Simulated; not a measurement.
**ZnS: from supercell energies to defect levels (V on the Zn site)**

The calculation used DFT PBE, scalar-relativistic, plane waves, PAW. Settings: 420 eV cutoff, 2×2×2 k-mesh, Gaussian smearing of 0.01 eV, collinear spin.

Host crystal, relaxed:

```
Zn S
1.0
     1.92310    1.11030    9.44929
    -1.92310    1.11030    9.44929
     0.00000   -2.22061    9.44929
Zn S
3 3
Cartesian
  0.0000 0.0000 28.3469
  0.0000 0.0000 6.3004
  0.0000 0.0000 12.6015
  0.0000 0.0000 2.3612
  0.0000 0.0000 14.9635
  0.0000 0.0000 8.6582
```

The V on the Zn site was set at (0.000, 0.000, 0.000) of the host cell, in a supercell of 42 sites (847 Å³), relaxed at fixed cell in each charge q. The host's Kohn–Sham gap is 2.06 eV and its static dielectric constant 9.3 (mean). For each charge: the supercell's free energy over the neutral one with q electrons exchanged at the valence band top, F(q) − F(0) + qE_v; the image-charge term; and the term that aligns the potential far from the defect with the host's.

```json
{"q": "+1", "F(q) − F(0) + qE_v (eV)": "-1.812", "image charge (eV)": "0.236", "alignment (eV)": "0.055"}
{"q": "0", "F(q) − F(0) + qE_v (eV)": "0.000", "image charge (eV)": "0.000", "alignment (eV)": "0.000"}
{"q": "-1", "F(q) − F(0) + qE_v (eV)": "2.438", "image charge (eV)": "0.236", "alignment (eV)": "-0.120"}
```

Add the terms and find the levels between neighbouring charges, ε(q/q′) = [A(q′) − A(q)]/(q − q′), with and without the two corrections.

A(q): -1.521 eV for +1, 0.000 eV for 0, 2.554 eV for -1.
| level | corrected (eV over E_v) | uncorrected (eV) |
| --- | --- | --- |
| (+1/0) | 1.52 | 1.81 |
| (0/-1) | 2.55 | 2.44 |

As a check, a point charge in a simple cubic cell of this volume has q²αe²/(2εL) = 0.233 q² eV (e² = 14.40 eV Å, α = 2.837, L = 9.46 Å); the shape of the real cell and the anisotropy of ε can change it somewhat. The term grows as q², so it pushes donor levels down and acceptor levels up.

Which of these charges is lowest with the Fermi level at the valence band top, at mid-gap and at the conduction band bottom?

The line A(q) + qE_F that lies lowest gives the charge: +1 at E_F = 0.00 eV, +1 at E_F = 1.03 eV, 0 at E_F = 2.06 eV. (0/-1) falls outside this Kohn–Sham gap, so the change of charge isn't reached within it; the real gap is usually wider and may hold a localised level, while a level that comes from a carrier in the host's bands only marks the band edge and moves with it. In charge -1 the cell has partly filled levels, from a carrier spread over the host's bands, a defect level that the small cell broadens into a band, or a degenerate defect level that the symmetric start can't split, so the levels beside it are doubtful. In charge -1 the extra carrier may sit in the host's bands, sampled away from their edge; a term of -0.50 eV would put the level beside it at that edge (it also undoes corrections that don't apply to a spread carrier) and isn't included above. Charges beyond those computed could lie lower near the band edges.

The neutral defect forms at 1.33 eV with atoms taken from and returned to the elements. What are the formation energies at those three Fermi levels, and what share of sites would hold the defect at 1200 K with E_F at mid-gap, if the host still stood at that temperature?

E_f = E_f(0) + A(q) + qE_F = -0.19, 0.83, 1.33 eV. In the dilute limit the share is exp(−E_f/k_BT) = exp(−0.834/0.1034) = 3.1×10⁻⁴, leaving out degeneracy and vibrational entropy. A negative value marks a Fermi level that can't be reached at these chemical potentials: the defect would form first and pull it back. Both elements stand at their elemental potentials, a limit that the host or competing compounds often put out of reach. The small cell and the narrow Kohn–Sham gap leave errors of tenths of an eV or more, which change the share by orders of magnitude.

Vanadium on the zinc site acts as a deep donor: its (+1/0) level lies in the upper part of the gap, at 1.52 eV, and the corrections shift it without changing that picture. In ionic terms the neutral defect is V²⁺ with a d³ shell, and the positive one is V³⁺ with d². In a tetrahedral sulfur cage, the electron given up probably comes from a t₂ orbital, which is antibonding between V 3d and S 3p. Unlike the deep, filled 3d shell of zinc, the 3d shell of this early transition metal feels a weaker nuclear charge and lies high enough to be ionised within the gap.

Vanadium should therefore compensate holes in p-type material rather than supply free electrons readily. The negative charge state gives no measure of the V²⁺/V⁺ level, so the separation of the two computed levels can't be read as the d-shell repulsion. The estimated share also presupposes a Fermi level pinned at mid-gap; without compensating acceptors, the ionised donors would raise it and make further incorporation costlier.

Run times: 7 of the runs behind this took 4.7 s to 5.7 min of wall time each (median 25 s), on 1 to 10 threads of various Arm Neoverse and Intel Xeon processors (where recorded). For example: PBE single point, 11 s on 4 threads; PBE relaxation (3 runs), 3.8 to 5.7 min each on 4 threads. Launch command of the longest: `dft run input.yaml --threads 4 --pin off --max-ram 6144MiB --backend cpu --events-out ev --progress --plain --runs-dir out`. Each time covers all that its run computed. Some machines were shared with other jobs. The program was a development build.
